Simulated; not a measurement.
# CdIn2O4 — ¹⁷O NMR of the central transition

Cell: an entry of the Crystallography Open Database (COD), atoms as given.

Space group Fd-3m:1 (No. 227); a = 9.1660 Å.

```
site  Wyckoff  site symmetry       x       y       z
  Cd       8a           -43m  0.5000  0.5000  0.0000
  In      16d           .-3m  0.1250  0.1250  0.6250
   O      32e            .3m  0.3650  0.3650  0.8650
```

One atom of each set is listed; the run and its k-mesh use a cell of 14 atoms with edges of 6.48, 6.48, 6.48 Å.

Computed with an electronic-structure code: DFT, PBE, plane waves and PAW, scalar-relativistic, 420 eV cutoff, Γ-centred 4×4×4 k-points, Fermi–Dirac smearing 0.02 eV.

¹⁷O has I = 5/2 and Q = -25.58 mb (Pyykkö 2018); at 9.4 T its Larmor frequency is ν₀ = 54.3 MHz. Only the quadrupole interaction is simulated: positions count from each site's isotropic chemical shift, and J coupling is left out, as are shift anisotropy and dipolar coupling, which fast spinning averages.

Task: Simulate the second-order pattern (fast magic-angle spinning, Gaussian broadening 0.01 kHz) of site O (1 Cd at 2.14 Å, 3 In at 2.20 Å).

Result: The calculation gives C_Q = -1.28 MHz and η = 0.00, so ν_Q = 0.192 MHz and the centre of gravity lies at -3.34 ppm (-0.181 kHz).

```csv
offset (kHz),height
-0.4717,0
-0.4578,1
-0.4440,4
-0.4301,4
-0.4162,4
-0.4023,4
-0.3884,5
-0.3745,4
-0.3606,5
-0.3467,5
-0.3328,5
-0.3189,5
-0.3050,5
-0.2911,23
-0.2773,76
-0.2634,46
-0.2495,38
-0.2356,34
-0.2217,31
-0.2078,30
-0.1939,30
-0.1800,30
-0.1661,30
-0.1522,31
-0.1383,33
-0.1245,35
-0.1106,39
-0.0967,46
-0.0828,61
-0.0689,100
-0.0550,12
-0.0411,0
```

An axis of threefold or higher order runs through O, so V_zz lies along it and η is zero.

At this cell the PBE pressure is 6 GPa, so with PBE the cell would grow if it were relaxed. The largest force is 0.8 eV/Å, so the atoms aren't at the calculated equilibrium and relaxing them would move these values. Without spin–orbit coupling (the program notes it for Cd and In) the gradients can shift by some per cent, and by up to a factor of two, as the program warns.

The run behind this (14 atoms in its input) needed 20 s of wall time on one thread of Intel Xeon Platinum 8259CL (Skylake/Cascade Lake), with a peak memory of 0.67 GiB. Command: `dft run input.yaml --threads 1 --pin off --max-ram 2560MiB --backend cpu --events-out ev --progress --plain --runs-dir out`. The host was shared, and the program was a development build.
